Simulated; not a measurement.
Rb2ReF6 under changes of volume

One of the cells (16.438 Å³/atom); the others are scaled copies at fixed shape and fractional positions:

```xyz
9
Lattice="6.0229 0.0000 0.0000 -3.0114 5.2160 0.0000 0.0000 0.0000 4.7094" Properties=species:S:1:pos:R:3 pbc="T T T"
Re    0.0000    0.0000    2.3547
Rb    3.0114    1.7387    0.9696
Rb    0.0000    3.4773    3.7398
F     1.5695    4.3835    1.2931
F     1.4419    0.8325    3.4163
F     0.0000    1.6650    1.2931
F     3.0114    3.5510    3.4163
F    -1.5695    4.3835    1.2931
F     4.5810    0.8325    3.4163
```

The cell comes from a database or a generator and needn't be the stable form of this composition.

```yaml
Program: an electronic-structure code
Functional: PBE
Potentials_or_basis: built-in PAW
Cutoff: "420 eV (not typed: the program's choice for these potentials)"
k_mesh: 5 × 5 × 6
Occupations: fermi-dirac, width 0.05 eV
Spin: no spin polarisation
```

```csv
volume (Å³/atom),energy over the lowest point (meV/atom),pressure (GPa),largest force (eV/Å)
15.452,30.65,7.9,0.856
15.781,?,?,?
16.110,7.53,3.7,0.208
16.438,2.05,1.9,0.079
16.767,0.00,0.3,0.342
17.096,1.15,-1.2,0.585
17.425,5.05,-2.5,0.809
```

What does the run at 15.781 Å³/atom give?

Energy over the lowest point 16.94 meV/atom; pressure 5.7 GPa; largest force 0.518 eV/Å.

Worked out: A Birch-Murnaghan fit of order 3 (a polynomial in V^(-2/3)) to the other rows has its minimum at 16.81 Å³/atom with B0 = V·E''(V) = 77 GPa and B' = 4.5 at fixed shape and positions, which overstates the stiffness. It gives 16.92 meV/atom at 15.781 Å³/atom, against the run's 16.94, and -dE/dV = 5.6 GPa, against 5.7.

Energies are extrapolated to zero smearing.

Caveats: an odd number of electrons without spin polarisation forces a metal; a magnetic or distorted state may lie lower.

Time and hardware: 7 timed runs behind this (PBE single point; inputs of 9 atoms) took 2.4 to 3.4 s of wall time each (median 2.5 s), on 4 threads of Arm Neoverse V2. Launch command: `dft run input.yaml --threads 4 --pin off --max-ram 11264MiB --backend cpu --events-out ev --progress --plain --runs-dir out`. The hosts were shared, and the program was a development build.
